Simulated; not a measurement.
## An input for SiBr4

```yaml
crystal:
  lattice:
    - [10.1319, 0.0, 0.0]
    - [0.0, 6.7002, 0.0]
    - [-2.2448813154, 0.0, 9.9897738258]
  atoms:
    - { symbol: Si, position: [0.2458, 0.5798, 0.6408] }
    - { symbol: Si, position: [0.7542, 0.0798, 0.8592] }
    - { symbol: Si, position: [0.7542, 0.4202, 0.3592] }
    - { symbol: Si, position: [0.2458, 0.9202, 0.1408] }
    - { symbol: Br, position: [0.191587, 0.886384, 0.583029] }
    - { symbol: Br, position: [0.808413, 0.386384, 0.916971] }
    - { symbol: Br, position: [0.808413, 0.113616, 0.416971] }
    - { symbol: Br, position: [0.191587, 0.613616, 0.083029] }
    - { symbol: Br, position: [0.2945, 0.421193, 0.472209] }
    - { symbol: Br, position: [0.7055, 0.921193, 0.027791] }
    - { symbol: Br, position: [0.7055, 0.578807, 0.527791] }
    - { symbol: Br, position: [0.2945, 0.078807, 0.972209] }
    - { symbol: Br, position: [0.076449, 0.433943, 0.700362] }
    - { symbol: Br, position: [0.923551, 0.933943, 0.799638] }
    - { symbol: Br, position: [0.923551, 0.566057, 0.299638] }
    - { symbol: Br, position: [0.076449, 0.066057, 0.200362] }
    - { symbol: Br, position: [0.420504, 0.577761, 0.80772] }
    - { symbol: Br, position: [0.579496, 0.077761, 0.69228] }
    - { symbol: Br, position: [0.579496, 0.422239, 0.19228] }
    - { symbol: Br, position: [0.420504, 0.922239, 0.30772] }
kpoints:
  mp_grid: { grid: [3, 4, 3] }
scf:
  occupations: { method: fermi_dirac, width: 0.02 }
  convergence: { dr2_threshold: 0.0 }
  max_iter: 100
hamiltonian:
  xc: pbe
  pseudopotentials: { kind: paw }
output:
  forces: true
  stress: true
  populations: true
  efg: { quadrupole_moments_barn: { Br: 0.2579 }, contact_densities: true }
```

```sh
dft run input.yaml --threads 1 --pin off --max-ram 3072MiB --backend cpu --events-out ev --progress --plain --runs-dir out
```

**Question.** Does this calculation finish, and if not, why?

**Answer.** The input was rejected before any iteration. The input holds an SCF threshold far outside the usual range. The program says:

```
Error: invalid value for `scf.convergence.dr2_threshold`: must be finite and > 0; got 0 eV
```

Against a sound input the change was `scf.convergence.dr2_threshold`: not typed → 0.0; `scf.max_iter`: not typed → 100.

With the sound settings the run converges and gives V_zz (10²¹ V/m²) Si -0.021 (η 0.80), Br5 47.9 (η 0.01), Br9 48.1 (η 0.02), Br13 47.8 (η 0.01), Br17 48.2 (η 0.02); a site carries the number of its first atom in the input. The largest force is 0.6 eV/Å, so the atoms aren't at the calculated equilibrium and relaxing them would move these values.
